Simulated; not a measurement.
Here is a calculation.

File input:

```
crystal:
  lattice:
    - [0.0, 2.9689276942, 2.9689276942]
    - [2.9689276942, 0.0, 2.9689276942]
    - [2.9689276942, 2.9689276942, 0.0]
  atoms:
    - { symbol: Se, position: [0.75, 0.75, 0.75] }
    - { symbol: Mg, position: [0.0, 0.0, 0.0] }
hamiltonian:
  xc: pbe0
  pseudopotentials: { kind: paw }
kpoints:
  mp_grid: { grid: [6, 6, 6] }
  band_path:
    path:
      - [[0.0, 0.0, 0.0], [0.5, 0.0, 0.5], [0.5, 0.25, 0.75], [0.375, 0.375, 0.75], [0.0, 0.0, 0.0], [0.5, 0.5, 0.5], [0.625, 0.25, 0.625], [0.5, 0.25, 0.75], [0.5, 0.5, 0.5], [0.375, 0.375, 0.75]]
      - [[0.625, 0.25, 0.625], [0.5, 0.0, 0.5]]
    npoints: 4
scf:
  occupations: { method: fermi_dirac, width: 0.05 }
  n_extra_bands: 6
output:
  forces: true
  stress: true
  eigenvalues: true
  fatbands: false
```

(1) What does it give for the band gap along the path?

(2) Estimate the band gap on the k mesh.

Answers

(1) 4.29 eV, direct.

(2) 4.29 eV, direct.

Run time: the PBE0 band structure behind this (2 atoms in its input) needed 54 s (wall time) on one NVIDIA H100 GPU, with 2 threads of AMD EPYC 7R13 (Zen 3). The host was shared, and the program was a development build.
